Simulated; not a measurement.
# Does relaxation matter for the field gradients of K2HS2NO6?

Start: a structure deposited in the COD, taken as it stands.

Space group C2/c (No. 15); a = 12.4300, b = 7.4580, c = 7.1750 Å, β = 91.18°.

```
site  Wyckoff  site symmetry       x       y       z
   K       8f              1  0.8476  0.1414  0.6427
   H       4e              2  0.5000  0.9424  0.7500
   S       8f              1  0.3988  0.1783  0.6398
   N       4e              2  0.5000  0.0770  0.7500
 O13       8f              1  0.3282  0.0335  0.5890
 O17       8f              1  0.4437  0.2717  0.4819
 O21       8f              1  0.3519  0.2999  0.7723
```

One atom of each set is listed; the run and its k-mesh use a cell of 24 atoms with edges of 7.25, 7.25, 7.18 Å.

The numbers come from a DFT calculation (PBE, plane waves and PAW, scalar-relativistic, 420 eV cutoff, Γ-centred 3×3×3 k-points, Fermi–Dirac smearing 0.02 eV).

The largest force at the start is 1.9 eV/Å. Relaxing the ions at fixed cell moves them by 0.103 Å at most (atom 13, O) and 0.076 Å rms.

| site | moved (Å) | first shell before | first shell after | V_zz before (10²¹ V/m²) | η before |
| --- | --- | --- | --- | --- | --- |
| K | 0.073 | 9 O at 2.70–3.23 Å; also 1 K at 3.54 Å | 9 O at 2.66–3.22 Å; also 1 K at 3.46 Å | -1.40 | 0.57 |
| H | 0.002 | 1 N at 1.00 Å | 1 N at 1.02 Å | 3.90 | 0.22 |
| S | 0.065 | 3 O at 1.43–1.45 Å, 1 N at 1.65 Å | 3 O at 1.46–1.48 Å, 1 N at 1.67 Å | 4.92 | 0.18 |
| N | 0.012 | 1 H at 1.00 Å, 2 S at 1.65 Å | 1 H at 1.02 Å, 2 S at 1.67 Å | -12.12 | 0.19 |
| O13 | 0.103 | 1 S at 1.43 Å | 1 S at 1.46 Å | 11.45 | 0.28 |
| O17 | 0.079 | 1 S at 1.45 Å | 1 S at 1.48 Å | 12.10 | 0.10 |
| O21 | 0.092 | 1 S at 1.45 Å | 1 S at 1.47 Å | 11.69 | 0.15 |

Problem. How do the gradients change?

Solution. 

```json
{"site": "K", "V_zz after": "-1.17", "η after": "0.79", "change of V_zz": "+0.23"}
{"site": "H", "V_zz after": "3.52", "η after": "0.23", "change of V_zz": "-0.38"}
{"site": "S", "V_zz after": "4.47", "η after": "0.18", "change of V_zz": "-0.45"}
{"site": "N", "V_zz after": "-12.26", "η after": "0.26", "change of V_zz": "-0.14"}
{"site": "O13", "V_zz after": "12.76", "η after": "0.23", "change of V_zz": "+1.31"}
{"site": "O17", "V_zz after": "13.13", "η after": "0.12", "change of V_zz": "+1.03"}
{"site": "O21", "V_zz after": "12.83", "η after": "0.17", "change of V_zz": "+1.14"}
```

The largest change of V_zz is on O13, from 11.45 to 12.76. In per cent, |V_zz| changes by -17 on K, -10 on H, -9 on S, +1 on N, +9 to +11 on O (all sites that start above 0.5). Where |V_zz| stays above 0.1, η moves most on K, from 0.57 to 0.79.

Of two timed runs behind this (inputs of 24 atoms), the shorter took 57 s of wall time and the longer 3.7 min, on one thread of Arm Neoverse N1. Launch command: `dft run input.yaml --threads 1 --pin off --max-ram 3072MiB --backend cpu --events-out ev --progress --plain --runs-dir out`. The hosts were shared, so the times are rough. The program was a development build.
